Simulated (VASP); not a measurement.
Runs of VASP 6.6.1 on GaAs. It takes space group P6_3mc (No. 186, hexagonal). Conventional cell: a = 3.991 Å, b = 3.991 Å, c = 6.580 Å, α = 90.00°, β = 90.00°, γ = 120.00°. Around Ga (site symmetry 3m) lie 4 As at 2.45 to 2.46 Å. As (site symmetry 3m) is surrounded by 4 Ga at 2.45 to 2.46 Å. Measurements of this composition are mostly on another form, of space group No. 216.

```csv
level,potentials or basis,k mesh,cutoff (eV),smearing,gap on the mesh (eV),pressure (GPa)
PBEsol,"VASP PAW PBE potentials, release 64 (Ga_d, As)",15 × 15 × 8,520,gaussian 0.02 eV,0.43,0.0
r2SCAN,"VASP PAW PBE potentials, release 64 (Ga_d, As)",12 × 12 × 6,520,gaussian 0.02 eV,0.97,(a)
PBEsol,"VASP PAW PBE potentials, release 64 (Ga_h, As)",12 × 12 × 6,900,gaussian 0.02 eV,0.42,0.0
PBEsol,"VASP PAW PBE potentials, release 64 (Ga_d, As)",12 × 12 × 6,700,gaussian 0.02 eV,0.43,0.0
PBEsol,"VASP PAW PBE potentials, release 64 (Ga_d, As)",12 × 12 × 6,520,gaussian 0.5 eV,0.43,0.0
```

Alike in all rows: task single point; no spin polarisation; cell as given.

Problem. Estimate the missing entries.

Solution. (a) 0.3.

Caveats: the PAW data sets were made with another functional, which shifts forces and pressure a little; an odd mesh through Γ misses points on the zone boundary, where band edges often lie (some runs).

A k mesh can miss the band edges, and the runs leave out spin-orbit coupling on As, Ga.

Wall times with 4 atoms in the input: PBEsol single point (4 runs), 4.6 to 11 min each; r2SCAN single point, 22 min. They ran on one MPI rank of AMD EPYC 9R45 (Zen 5). Launch command: `mpirun -np 1 vasp_std > vasp.out`. This isn't a like-for-like benchmark. The hosts were shared with other jobs, which can slow a run.
